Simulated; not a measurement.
**GeI2: computed properties**

Level of theory: DFT PBE, scalar-relativistic, plane waves, PAW.

Cutoff 420 eV; k points 9×9×4 on the computed 3-atom cell (Γ-centred); Gaussian smearing, width 0.02 eV; no spin polarisation.

The structure is relaxed at this level of theory with its symmetry kept. Whether it is the stable form of this composition wasn't checked.

It takes space group P-3m1 (No. 164, trigonal). The conventional cell has a = 4.303 Å, b = 4.303 Å, c = 7.781 Å, α = 90.00°, β = 90.00°, γ = 120.00°. Around Ge (site symmetry -3m) lie 6 I at 3.03 Å. I (site symmetry 3m) is surrounded by 3 Ge at 3.03 Å.

```json
{"Volume per atom": "280.7 bohr³", "Formation energy from the elements' standard states (uncorrected)": "-0.350 eV/atom", "Kohn–Sham band gap": "2.01 eV, indirect from (-0.094, 0.188, -0.500) to A", "Löwdin character of the top 1 eV of the valence band": "I 5p 88 %, Ge 4s 10 %", "Löwdin character of the lowest 1 eV of the conduction band": "Ge 4p 71 %, I 5p 21 %", "Electron masses at the edge by Cartesian direction of the standard setting (m_e; degenerate bands sorted by energy; no spin-orbit coupling)": "x: 0.22; y: 0.22; z: 2.0", "Hole masses at the edge by Cartesian direction of the standard setting (m_e; degenerate bands sorted by energy; no spin-orbit coupling)": "x: 1.1; y: 0.89; z: 4.3", "Electronic dielectric constant xx, yy, zz of the standard setting (independent particles)": "8.1, 8.1, 6.7", "Bader charges (e)": "Ge (1 in the cell) 0.73, I (2 in the cell) -0.37"}
```

Spin-orbit coupling is left out, which matters for the bands of heavy elements. An odd mesh misses points on the zone edge, so a gap read on it can be too wide. Each cell of GeI2 holds layers, and where no dispersion correction was added their binding is poorly described.

Time and hardware: 13 of the runs behind this (inputs of 2 to 4 atoms) took 1.4 s to 3.1 min of wall time each (median 45 s), on one thread of Arm Neoverse V1 (where recorded). Of these: PBE cell relaxation, 21 s; PBE fixed-volume relaxation (7 runs), 39 to 63 s each; PBE single point, 53 s. Launch command of the longest: `dft run input.yaml --threads 1 --pin off --max-ram 2560MiB --backend cpu --events-out ev --progress --plain --runs-dir out`. This isn't a like-for-like benchmark. Some hosts were shared with other jobs. The program was a development build.
